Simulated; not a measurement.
# ScAs: pressure against volume

Aim: scale the cell of ScAs up and down at fixed shape and fractional positions, and get the equilibrium volume and bulk modulus with LAPW, PAW and all-electron datasets made for the crystal.

Computed with an electronic-structure code (DFT PBE, scalar-relativistic, unless a step's input says otherwise).

## Step 1: The structure to begin with

The structure is cubic, space group Fm-3m (No. 225). The conventional cell has a = 5.487 Å, b = 5.487 Å, c = 5.487 Å, α = 90.00°, β = 90.00°, γ = 90.00°. Sc (site symmetry m-3m) is surrounded by 6 As at 2.74 Å. As (site symmetry m-3m) is surrounded by 6 Sc at 2.74 Å.

Structure file:

```cif
data_structure
_symmetry_space_group_name_H-M 'P 1'
_symmetry_Int_Tables_number 1
_cell_length_a 3.8799
_cell_length_b 3.8799
_cell_length_c 3.8799
_cell_angle_alpha 60.000
_cell_angle_beta 60.000
_cell_angle_gamma 60.000
_cell_volume 41.30
loop_
_atom_site_label
_atom_site_type_symbol
_atom_site_fract_x
_atom_site_fract_y
_atom_site_fract_z
_atom_site_occupancy
Sc1 Sc 0.00000 0.00000 0.00000 1
As1 As 0.50000 0.50000 0.50000 1
```

Structure: COD 9008711, as refined from experiment and not relaxed.

Atoms are numbered in the order of the input: Sc1, As2.

## Step 2: Volume × 0.9405, LAPW

File input.yaml:

```yaml
crystal:
  lattice:
    - [0.0, 2.6879709109, 2.6879709109]
    - [2.6879709109, 0.0, 2.6879709109]
    - [2.6879709109, 2.6879709109, 0.0]
  atoms:
    - { symbol: Sc, position: [0.0, 0.0, 0.0] }
    - { symbol: As, position: [0.5, 0.5, 0.5] }
kpoints:
  mp_grid: { grid: [10, 10, 10] }
scf:
  occupations: { method: fermi_dirac, width: 0.08 }
hamiltonian:
  xc: pbe
  pseudopotentials: { kind: all_electron, lapw: { basis_error: 0.0005 } }
output:
  forces: true
  stress: true
  eigenvalues: true
```

The program printed, shortened:

```text
LAPW: plane waves up to 8.313 Å⁻¹, error target 5.0e-4 eV per atom; small_component_spin mean_spin; Sc in spheres of 1.347 Å, 17 of its electrons in bands, Dirac shells []; As in spheres of 1.341 Å, 23 of its electrons in bands, Dirac shells []
[...]
Pseudopotentials: kind: all_electron
Pseudopotential: Sc, LAPW, valence charge 17, Koelling and Harmon's equation, gaussian nucleus
Pseudopotential: As, LAPW, valence charge 23, Koelling and Harmon's equation, gaussian nucleus
Functional definition: PBE
[...]
Crystal: 2 atoms, lattice volume = 38.842 Å³
Basis set: ecut = 263.32251879994186 eV, 339 PW (Γ), exchange–correlation at level 2
Bands: 24, of which v1, the nominal top of the filled ones, is band 20 counted from 1 (19 counted from 0)
Symmetry: 48 space group operations
Space group: Fm-3m (ITA 225), of the structure as read, at distance tolerance 3.4e-5 Å
k-points: 47 of 1000
[...]
SCF iter   1: F=—  HF=-82322.409414 eV  |F-HF|=—  |Δ(HF+E_count)|=         —  Δρ=3.25e-2  dr2=7.14e-1  ethr=1.78e-3  ⟨swp⟩=2.0  Hψ=7056  notcnv=0
[...]
the basis was enlarged: its passes take 182.1 KiB over the memory plan, 1 of 1 planned eigensolver slots
[...]
SCF iter   9: F=-82322.205485 eV  HF=-82322.205485 eV  |F-HF|=3.85e-8  |Δ(HF+E_count)|=   2.47e-8  Δρ=7.63e-6  dr2=3.53e-8  ethr=8.98e-10  ⟨swp⟩=2.9  Hψ=3466  notcnv=0
[...]
SCF converged after 9 iterations
Free energy (F): -82322.205485 eV
[...]
E sigma→0 (E₀):  -82322.202230 eV
Entropy (-TS):   -0.006511 eV (-3.256 meV/atom)
Fermi energy:    12.357457 eV
[...]
--- Forces (eV/Å), atoms counted from 1 ---
  atom   1  Sc     0.00000000    -0.00000000    -0.00000000
  atom   2  As    -0.00000000     0.00000000    -0.00000000
[...]
--- Stress (GPa, compression-positive) ---
        5.689934      -0.000000      -0.000000
       -0.000000       5.689934       0.000000
       -0.000000       0.000000       5.689934
  P = ⅓ Tr σ = 5.6899 GPa (56.899 kbar)
--- Band table (eV; the first three rows and the last of 47) ---
  k-point 0: bands = ["-370.1483", "-370.1483", "-370.1483", "-171.8904", "-115.2630", "-115.2630", "-115.2630", "-37.0516", "-22.3302", "-22.3302", "-22.3117", "-22.3117", "-22.3117", "-15.6595", "-15.6595", "-15.6595", "0.4727", "13.3508", "13.3508", "13.3508", "13.3581", "13.3581", [...]
[...]
```

Run time: 9.9 s. Hardware: 1 thread, shared host.

This run gives: pressure 5.69 GPa; no gap.

## Step 3: Volume × 0.9405, PAW

Changes to input.yaml since step 2:

```diff
@@ -14,3 +14,3 @@
   xc: pbe
-  pseudopotentials: { kind: all_electron, lapw: { basis_error: 0.0005 } }
+  pseudopotentials: { kind: paw }
 output:
@@ -19 +19,2 @@
   eigenvalues: true
+  efg: { contact_densities: true }
```

The program printed, shortened:

```text
[...]
Pseudopotentials: kind: paw
Pseudopotential: Sc, paw, valence charge 11, recommended cutoff 420 eV (normal)
Pseudopotential: As, paw, valence charge 15, recommended cutoff 420 eV (normal)
[... 1 set-up line as earlier in the session ...]
[...]
Crystal: 2 atoms, lattice volume = 38.842 Å³
Basis set: ecut = 420 eV, 749 PW (Γ), exchange–correlation on 54×54×54 points (8 copies of the dense FFT grid, shifted against one another)
Bands: 17, of which v1, the nominal top of the filled ones, is band 13 counted from 1 (12 counted from 0)
[... 2 set-up lines as earlier in the session ...]
k-points: 47 of 1000
[...]
SCF iter   1: F=—  HF=-6994.671070 eV  |F-HF|=—  |Δ(HF+E_count)|=         —  Δρ=5.94e-4  dr2=9.04e-5  ethr=1.77e-3  ⟨swp⟩=4.8  Hψ=3323  notcnv=0
[...]
  atom   1  Sc    -0.00000000     0.00000000     0.00000000
  atom   2  As     0.00000000     0.00000000    -0.00000000
[...]
--- Stress (GPa, compression-positive) ---
        5.691104       0.000000       0.000000
        0.000000       5.691104       0.000000
        0.000000       0.000000       5.691104
  P = ⅓ Tr σ = 5.6911 GPa (56.911 kbar)
--- PAW observables at the nuclei: V_zz in 10²¹ V/m², potentials from the cell's mean, atoms counted from 1 ---
  atom   1  Sc V_zz =    +0.000000   η = 0.0000   by run symmetry: forbidden
            electrostatic potential = -2371.074313 V   contact ρ = 48555.261348 e/Å³
  atom   2  As V_zz =    -0.000000   η = 0.0000   by run symmetry: forbidden
            electrostatic potential = -4518.097670 V   contact ρ = 235489.673039 e/Å³
--- Band table (eV; the first three rows and the last of 47) ---
  k-point 0: bands = ["-37.6059", "-22.8764", "-22.8764", "-22.8579", "-22.8579", "-22.8579", "-16.2150", "-16.2150", "-16.2150", "-0.0851", "12.7948", "12.7948", "12.7948", "12.8021", "12.8021", "12.8021", "13.2748"]
[...]
```

It took 2.8 s on 1 thread, shared host.

In short: pressure 5.69 GPa; no gap.

## Step 4: Volume × 0.9405, crystal datasets

Changes to input.yaml since step 3:

```diff
@@ -14,3 +14,3 @@
   xc: pbe
-  pseudopotentials: { kind: paw }
+  pseudopotentials: { kind: all_electron, datasets: crystal }
 output:
```

The program printed, shortened:

```text
[...]
[... 1 set-up line as earlier in the session ...]
Pseudopotential: Sc, paw, valence charge 11, recommended cutoff 240 eV (normal), Koelling and Harmon's equation, gaussian nucleus
Pseudopotential: As, paw, valence charge 15, recommended cutoff 240 eV (normal), Koelling and Harmon's equation, gaussian nucleus
[... 1 set-up line as earlier in the session ...]
[...]
Crystal: 2 atoms, lattice volume = 38.842 Å³
Basis set: ecut = 240 eV, 331 PW (Γ), exchange–correlation on 40×40×40 points (8 copies of the dense FFT grid, shifted against one another)
Bands: 12, of which v1, the nominal top of the filled ones, is band 8 counted from 1 (7 counted from 0)
[... 2 set-up lines as earlier in the session ...]
k-points: 47 of 1000
[...]
  atom   1  Sc    -0.00000000    -0.00000000    -0.00000000
  atom   2  As     0.00000000    -0.00000000    -0.00000000
[...]
--- Stress (GPa, compression-positive) ---
        5.690360      -0.000000       0.000000
       -0.000000       5.690360       0.000000
        0.000000      -0.000000       5.690360
  P = ⅓ Tr σ = 5.6904 GPa (56.904 kbar)
  It holds what live shells' own plane waves past their cutoff add
--- PAW observables at the nuclei: V_zz in 10²¹ V/m², potentials from the cell's mean, atoms counted from 1 ---
  atom   1  Sc V_zz =    +0.000000   η = 0.0000   by run symmetry: forbidden
            electrostatic potential = -2371.036176 V   contact ρ = 48601.054040 e/Å³
  atom   2  As V_zz =    -0.000000   η = 0.0000   by run symmetry: forbidden
            electrostatic potential = -4518.014858 V   contact ρ = 235561.016928 e/Å³
--- Band table (eV; the first three rows and the last of 47) ---
  k-point 0: bands = ["-37.0513", "-15.6593", "-15.6593", "-15.6593", "0.4726", "13.3509", "13.3509", "13.3509", "13.3581", "13.3581"]
[...]
```

Run time: 7.9 s. Hardware: 1 thread, shared host.

Read from it: pressure 5.69 GPa; no gap.

## Step 5: Volume × 0.97, LAPW

File input.yaml:

```yaml
crystal:
  lattice:
    - [0.0, 2.715785984, 2.715785984]
    - [2.715785984, 0.0, 2.715785984]
    - [2.715785984, 2.715785984, 0.0]
  atoms:
    - { symbol: Sc, position: [0.0, 0.0, 0.0] }
    - { symbol: As, position: [0.5, 0.5, 0.5] }
kpoints:
  mp_grid: { grid: [10, 10, 10] }
scf:
  occupations: { method: fermi_dirac, width: 0.08 }
hamiltonian:
  xc: pbe
  pseudopotentials: { kind: all_electron, lapw: { basis_error: 0.0005 } }
output:
  forces: true
  stress: true
  eigenvalues: true
```

The program printed, shortened:

```text
LAPW: plane waves up to 8.213 Å⁻¹, error target 5.0e-4 eV per atom; small_component_spin mean_spin; Sc in spheres of 1.363 Å, 11 of its electrons in bands, Dirac shells []; As in spheres of 1.353 Å, 23 of its electrons in bands, Dirac shells []
[...]
[... 1 set-up line as earlier in the session ...]
Pseudopotential: Sc, LAPW, valence charge 11, Koelling and Harmon's equation, gaussian nucleus
[... 2 set-up lines as earlier in the session ...]
[...]
Crystal: 2 atoms, lattice volume = 40.061 Å³
Basis set: ecut = 257.01173199460436 eV, 339 PW (Γ), exchange–correlation at level 2
Bands: 21, of which v1, the nominal top of the filled ones, is band 17 counted from 1 (16 counted from 0)
[... 2 set-up lines as earlier in the session ...]
k-points: 47 of 1000
[...]
the basis was enlarged: its passes take 182.1 KiB over the memory plan, 1 of 1 planned eigensolver slots
[...]
SCF iter   9: F=-82322.236580 eV  HF=-82322.236580 eV  |F-HF|=6.93e-8  |Δ(HF+E_count)|=   2.61e-7  Δρ=8.65e-6  dr2=5.03e-8  ethr=2.20e-9  ⟨swp⟩=2.2  Hψ=2966  notcnv=0
[...]
SCF converged after 9 iterations
Free energy (F): -82322.236580 eV
[...]
E sigma→0 (E₀):  -82322.233273 eV
Entropy (-TS):   -0.006613 eV (-3.306 meV/atom)
Fermi energy:    11.903599 eV
[...]
--- Forces (eV/Å), atoms counted from 1 ---
  atom   1  Sc     0.00000000     0.00000000     0.00000000
  atom   2  As     0.00000000    -0.00000000     0.00000000
[...]
--- Stress (GPa, compression-positive) ---
        2.566375       0.000000      -0.000000
        0.000000       2.566375       0.000000
       -0.000000       0.000000       2.566375
  P = ⅓ Tr σ = 2.5664 GPa (25.664 kbar)
--- Band table (eV; the first three rows and the last of 47) ---
[... band rows left out ...]
[...]
```

Wall time 9.3 s (1 thread, shared host).

This run gives: pressure 2.57 GPa; no gap.

## Step 6: Volume × 0.97, PAW

Changes to input.yaml since step 5:

```diff
@@ -14,3 +14,3 @@
   xc: pbe
-  pseudopotentials: { kind: all_electron, lapw: { basis_error: 0.0005 } }
+  pseudopotentials: { kind: paw }
 output:
@@ -19 +19,2 @@
   eigenvalues: true
+  efg: { contact_densities: true }
```

The program printed, shortened:

```text
[...]
[... 4 set-up lines as earlier in the session ...]
[...]
Crystal: 2 atoms, lattice volume = 40.061 Å³
Basis set: ecut = 420 eV, 749 PW (Γ), exchange–correlation on 54×54×54 points (8 copies of the dense FFT grid, shifted against one another)
Bands: 17, of which v1, the nominal top of the filled ones, is band 13 counted from 1 (12 counted from 0)
[... 2 set-up lines as earlier in the session ...]
k-points: 47 of 1000
[...]
SCF iter   1: F=—  HF=-6994.702113 eV  |F-HF|=—  |Δ(HF+E_count)|=         —  Δρ=5.80e-4  dr2=8.94e-5  ethr=1.77e-3  ⟨swp⟩=4.7  Hψ=3322  notcnv=0
[...]
  atom   1  Sc    -0.00000000    -0.00000000    -0.00000000
  atom   2  As     0.00000000    -0.00000000    -0.00000000
[...]
--- Stress (GPa, compression-positive) ---
        2.566489      -0.000000       0.000000
       -0.000000       2.566489      -0.000000
        0.000000      -0.000000       2.566489
  P = ⅓ Tr σ = 2.5665 GPa (25.665 kbar)
--- PAW observables at the nuclei: V_zz in 10²¹ V/m², potentials from the cell's mean, atoms counted from 1 ---
  atom   1  Sc V_zz =    +0.000000   η = 0.0000   by run symmetry: forbidden
            electrostatic potential = -2370.458786 V   contact ρ = 48555.217911 e/Å³
  atom   2  As V_zz =    -0.000000   η = 0.0000   by run symmetry: forbidden
            electrostatic potential = -4517.626329 V   contact ρ = 235489.824763 e/Å³
--- Band table (eV; the first three rows and the last of 47) ---
  k-point 0: bands = ["-38.1646", "-23.3038", "-23.3038", "-23.2866", "-23.2866", "-23.2866", "-16.7668", "-16.7668", "-16.7668", "-0.3893", "12.2939", "12.2939", "12.2939", "12.3443", "12.3443", "12.3443", "12.7876"]
[...]
```

It took 2.8 s on 1 thread, shared host.

Read from it: pressure 2.57 GPa; no gap.

(Part 1 of 2 ends here.)
